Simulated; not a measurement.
Where the states of NiCl2 lie

```
Ni Cl
1.0
     1.73572    1.00212    5.95762
    -1.73572    1.00212    5.95762
     0.00000   -2.00424    5.95762
Ni Cl
1 2
Direct
  0.00000 0.00000 0.00000
  0.25987 0.25987 0.25987
  0.74013 0.74013 0.74013
```

The cell is the one relaxed in the Materials Project (mp-27396), not relaxed further here; entries there can be hypothetical.

Semilocal functionals without U often leave such compounds metallic or with too small a gap, and the real magnetic order may differ.

Other magnetic orders may lie lower; this is the state that the run reached.

Level of theory: DFT, r2SCAN, all-electron LAPW, scalar-relativistic.

The runs use a Γ-centred 14×14×14 k mesh, Fermi–Dirac smearing of 0.03 eV, basis error target 1 meV/atom, spin-polarised from start moments Ni1 1.5 μB, ending with a cell moment of 2.00 μB.

**Question.** Which of the resolved shells contributes most in the top eV of the valence band?

**Answer.** Ni 3d, with 58 % of all states there; Cl 3p follows with 41 %.

**Question.** Where is the centre of the filled Ni 3d states between -13 eV and the top of the filled states?

**Answer.** -1.95 eV from the valence-band top.

**Question.** Tabulate the density of states.

**Answer.** States per eV and cell, averaged over 0.4 eV, from -5.4 to 3.2 eV, with energies (bin centres) from the valence-band top; empty bins are left out. The partial columns, the largest 3 alone, are projections on Löwdin-orthogonalised atomic shells (those that the program's projection atoms carry: the occupied ones and, for some elements, an empty d or f shell; other empty shells have no column), summed over atoms of an element and both spins. Weights on diffuse s and p shells depend on that basis and aren't pure angular character.
```
E (eV)  spin-up  spin-down  Cl 3p  Ni 3d  Ni 4s
  -5.3     0.45       0.07   0.37   0.05   0.08
  -4.9     1.21       0.75   1.40   0.24   0.28
  -4.5     3.83       1.11   3.01   1.56   0.23
  -4.1     2.08       2.13   2.75   1.23   0.11
  -3.7     1.97       0.73   1.67   0.94   0.02
  -3.3     1.03       0.84   1.38   0.42   0.03
  -2.9     1.23       1.62   2.17   0.61   0.02
  -2.5     1.87       3.40   3.93   1.24   0.02
  -2.1     1.24       2.09   2.12   1.15   0.01
  -1.7     4.19       1.33   2.00   3.44   0.03
  -1.3     3.30       0.83   1.97   2.12   0.01
  -0.9     0.49       4.45   0.87   4.01   0.03
  -0.5     2.92       3.15   2.66   3.36   0.01
  -0.1     1.70       0.00   1.20   0.50   0.00
   2.3     0.00       0.43   0.07   0.34   0.00
   2.7     0.00       4.56   0.94   3.52   0.00
   3.1     0.00       0.00   0.00   0.00   0.00
```

The run behind this (3 atoms in its input) needed 2.6 min of wall time on one thread of AMD EPYC 9R45 (Zen 5), with a peak memory of 1.9 GiB. Command: `dft run input.yaml --threads 1 --pin off --max-ram 6144MiB --backend cpu --events-out ev --progress --plain --runs-dir out`. The host was shared with other jobs. The program was a development build.
